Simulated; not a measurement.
Computed with an electronic-structure code, DFT PBE, scalar-relativistic, plane waves, PAW. All cells share a 420 eV cutoff and Γ-centred k meshes spaced at most about 0.3 Å⁻¹ (about 0.25 or finer for metals, 2π included). No spin polarisation.

Temperature and zero-point effects are left out.

Task: Order these relaxed structures of SnTe by energy, lowest first, with the energy over the lowest of them.
A.

```xyz
2
Lattice="3.8871 0.0000 0.0000 0.0000 3.8871 0.0000 0.0000 0.0000 3.8871" Properties=species:S:1:pos:R:3 pbc="T T T"
Sn    0.0000    0.0000    0.0000
Te    1.9436    1.9436    1.9436
```

B.

```xyz
8
Lattice="4.2046 0.0000 0.0000 -2.1023 3.6413 0.0000 0.0000 0.0000 23.8706" Properties=species:S:1:pos:R:3 pbc="T T T"
Sn    0.0000    2.4275    3.6937
Sn    2.1023    1.2138   15.6290
Sn    0.0000    2.4275    8.2417
Sn    2.1023    1.2138   20.1770
Te    0.0000    2.4275   13.9525
Te    2.1023    1.2138    2.0172
Te    0.0000    2.4275   21.8535
Te    2.1023    1.2138    9.9181
```

C.

```xyz
2
Lattice="3.3197 0.0000 0.0000 -1.6598 2.8749 0.0000 0.0000 0.0000 6.4073" Properties=species:S:1:pos:R:3 pbc="T T T"
Sn    0.0000    0.0000    3.2036
Te    0.0000    0.0000    0.0000
```

Result: B (0 meV/atom), A (124 meV/atom), C (240 meV/atom). Forms: B P6_3/mmc; A caesium chloride type, Pm-3m; C P6/mmm. Counting Te atoms around Sn (those within 1.25 times the shortest such distance or 1.15 times the sum of covalent radii; the shortest distance is added where it is long for a bond): B has Sn 3; A has Sn 8 from 3.4 Å; C has Sn 2. Origin: A, reached from a Materials Project cell, among other starts; B and C, invented. The lowest form computed isn't among them: it has the rock salt type, space group Fm-3m (No. 225), 32.9 Å³/atom, is reached from a cell as deposited in COD and lies 118 meV/atom below the best shown.

Weakly bound directions are ill-defined at this level, which has no dispersion term (P6_3/mmc), and this can change margins and order among such cells. These runs have no spin–orbit coupling, which can matter for Te. Cells relaxed within their symmetry can be saddle points. Some structure types and database cells were kept out of the candidates from the start, so a known form may be missing.
